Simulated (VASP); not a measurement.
Here is a VASP 6.6.1 calculation.

The input INCAR:

```
  PREC = Accurate
  ENCUT = 520
  EDIFF = 1E-6
  ISMEAR = 0
  SIGMA = 0.05
  LREAL = F
  LASPH = T
  NELM = 60
  ALGO = Normal
  ISIF = 2
  LWAVE = F
  LCHARG = T
  ISPIN = 2
  MAGMOM = 0.5 0.5 0 0
  LORBIT = 11
  LMAXMIX = 4
  LDAU = T
  LDAUTYPE = 2
  LDAUL = 2 -1
  LDAUU = 2.5 0
  LDAUJ = 0 0
  LDAUPRINT = 1
  GGA = PS
  LELF = T
  LVHAR = T
  NBANDS = 28
```

File KPOINTS:

```
regular mesh
0
Gamma
  6 6 4
```

Contents of POSCAR:

```
TePd
1.0
    4.1520974300      0.0000000000      0.0000000000
   -2.0760487100      3.5958218500      0.0000000000
    0.0000000000      0.0000000000      5.6718989000
Pd Te
2 2
Direct
    0.0000000000      0.0000000000      0.0000000000
    0.0000000000      0.0000000000      0.5000000000
    0.3333333333      0.6666666667      0.2500000000
    0.6666666667      0.3333333333      0.7500000000
```

Potentials or basis: VASP PAW PBE potentials, release 64 (Pd, Te).

The run is started by

```console
$ cat potpaw_PBE.64/Pd/POTCAR potpaw_PBE.64/Te/POTCAR > POTCAR
$ mpirun -np 1 vasp_std > vasp.out
```

Problem. What does it give for the net moment?

Solution. 0.01 μB per cell.

Problem. Predict the pressure.

Solution. -3.3 GPa.

Problem. Predict the band gap on the k mesh.

Solution. None (metal or under the smearing width).

Stress tensor (GPa, compression positive):
```
-2.97  0.00  0.00
 0.00 -2.97  0.00
 0.00  0.00 -3.93
```

Caveat: the PAW data sets were made with another functional, which shifts forces and pressure a little; the U is typed as a test and isn't derived for this compound. The state reached can hang on the start; a lower one may exist.

The PBEsol+U single point behind this (4 atoms in its input) took 59 s of wall time on one MPI rank of Intel Xeon Platinum 8488C (Sapphire Rapids). The host was shared with other jobs, which can slow a run.
